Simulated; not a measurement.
Runs of the program on TiPd. Symmetry: Pm-3m, No. 221, cubic system. The conventional cell has a = 3.180 Å, b = 3.180 Å, c = 3.180 Å, α = 90.00°, β = 90.00°, γ = 90.00°. Pd (site symmetry m-3m) has 8 Ti at 2.75 Å as nearest neighbours. Ti (site symmetry m-3m) is surrounded by 8 Pd at 2.75 Å.

| task | level | potentials or basis | spin | cell | k mesh | cutoff (eV) | pressure (GPa) | relaxed volume (Å³/atom) |
| --- | --- | --- | --- | --- | --- | --- | --- | --- |
| band structure | PBEsol | all-electron LAPW, scalar-relativistic | off | as given | 6 × 6 × 6 | 253 | -7.3 | - |
| relaxation of cell and atoms | PBEsol+D4 | all-electron LAPW, scalar-relativistic | off | relaxed | 8 × 8 × 8 | - | 0.0 | 15.21 |
| relaxation of cell and atoms | PBEsol+D3(BJ) | all-electron LAPW, scalar-relativistic | off | relaxed | 8 × 8 × 8 | - | 0.0 | 14.79 |
| band structure | BLYP | all-electron LAPW, scalar-relativistic | off | as given | 8 × 8 × 8 | 253 | 5.7 | - |
| relaxation of cell and atoms | BLYP+D3(BJ) | all-electron LAPW, scalar-relativistic | off | relaxed | 8 × 8 × 8 | - | 0.0 | (a) |
| single point | PBEsol | all-electron LAPW, scalar-relativistic | off | as given | 8 × 8 × 8 | 253 | -6.9 | - |
| relaxation of cell and atoms | BLYP | all-electron LAPW, scalar-relativistic | off | relaxed | 8 × 8 × 8 | - | 0.0 | 16.71 |
| relaxation of cell and atoms | PBEsol | all-electron LAPW, scalar-relativistic | off | relaxed | 8 × 8 × 8 | - | 0.0 | 15.38 |
| band structure | LDA | all-electron LAPW, scalar-relativistic | off | as given | 8 × 8 × 8 | 253 | (b) | - |
| relaxation of cell and atoms | BLYP+D4 | all-electron LAPW, scalar-relativistic | off | relaxed | 8 × 8 × 8 | - | 0.0 | 16.04 |
| band structure | LDA | all-electron LAPW, relativistic spinors | SOC, no magnetisation | as given | 6 × 6 × 6 | 255 | (c) | - |
| band structure | PBEsol | all-electron LAPW, relativistic spinors | SOC, no magnetisation | as given | 6 × 6 × 6 | 255 | -7.3 | - |

Alike in all rows: smearing fermi-dirac 0.05 eV; basis error allowed 0.001 eV/atom.

Estimate the missing entries.

(a) 15.08; (b) -11.5; (c) -11.9.

Caveats: the k mesh is thin for a metal, which can move the energy by tens of meV per atom (some runs).

Not every run made on this cell is shown here.

Cost: 12 timed runs behind this (inputs of 2 atoms) took 11 s to 1.9 min of wall time each (median 28 s), on one thread of various Arm Neoverse and Intel Xeon processors. Of these: PBEsol band structure, 11 s; LDA band structure, 15 s; PBEsol+D4 cell relaxation, 25 s; BLYP cell relaxation, 37 s; PBEsol+D3(BJ) cell relaxation, 56 s; PBEsol band structure with spin-orbit coupling, 1.9 min. Launch command: `dft run input.yaml --threads 1 --pin off --max-ram 3072MiB --backend cpu --events-out ev --progress --plain --runs-dir out`. Each time covers all that its run computed. The hosts were shared, so the times are rough. The program was a development build.
